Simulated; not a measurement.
Runs of the program on InP. The structure is hexagonal, space group P6_3mc (No. 186). The conventional cell has a = 4.168 Å, b = 4.168 Å, c = 6.840 Å, α = 90.00°, β = 90.00°, γ = 120.00°. In (site symmetry 3m) has 4 P at 2.55 to 2.56 Å as nearest neighbours. Around P (site symmetry 3m) lie 4 In at 2.55 to 2.56 Å. Measurements of this composition are mostly on another form, of space group No. 216.

| task | level | cell | k mesh | smearing | points for each segment of the path | gap on the mesh (eV) | pressure (GPa) | relaxed volume (Å³/atom) |
| --- | --- | --- | --- | --- | --- | --- | --- | --- |
| relaxation of cell and atoms | PBE+D3(BJ) | relaxed | 7 × 7 × 4 | fermi-dirac 0.05 eV | - | 0.68 | 0.0 | 25.58 |
| Born charges | LDA | as given | 7 × 7 × 4 | fixed | - | 0.42 | - | - |
| band structure | PBE | as given | 7 × 7 × 4 | fermi-dirac 0.05 eV | 14 | 0.66 | 1.7 | - |
| phonons | PBE | as given | 5 × 5 × 3 | fixed | - | (c) | - | - |
| relaxation of cell and atoms | PBE | relaxed | 7 × 7 × 4 | fermi-dirac 0.05 eV | - | (b) | 0.0 | (a) |

Alike in all rows: potentials or basis built-in PAW; no spin polarisation; cutoff (eV) 420.

**Question.** Estimate the missing entries.

**Answer.** (a) 26.45; (b) 0.50; (c) 0.65.

Caveats: spin-orbit coupling is left out, which moves the levels of the heavy elements; odd divisions of the mesh miss points on the zone boundary, where band edges often lie, so the gap on the mesh can be too wide (some runs); the plane-wave basis is chosen anew once the cell has moved, so the energies of steps on either side of that aren't comparable (some runs); the PAW data sets come from PBE, with cores solved anew for the run's functional, which leaves a small shift of forces and pressure (some runs).

A k mesh can miss the band edges, and the runs leave out spin-orbit coupling on In.

Run times: 5 timed runs behind this needed 9.7 s to 1.7 min of wall time each (median 15 s), on 2 threads of Intel Xeon at 2.7 GHz. For example: PBE band structure (4 atoms), 9.7 s; PBE cell relaxation (4 atoms), 13 s; PBE+D3(BJ) cell relaxation (4 atoms), 15 s; PBE phonon run, 94 s. Launch command: `dft run input.yaml --threads 2 --pin off --max-ram 5632MiB --backend cpu --events-out ev --progress --plain --runs-dir out`. This isn't a like-for-like benchmark. The hosts were shared with other jobs. The program was a development build.
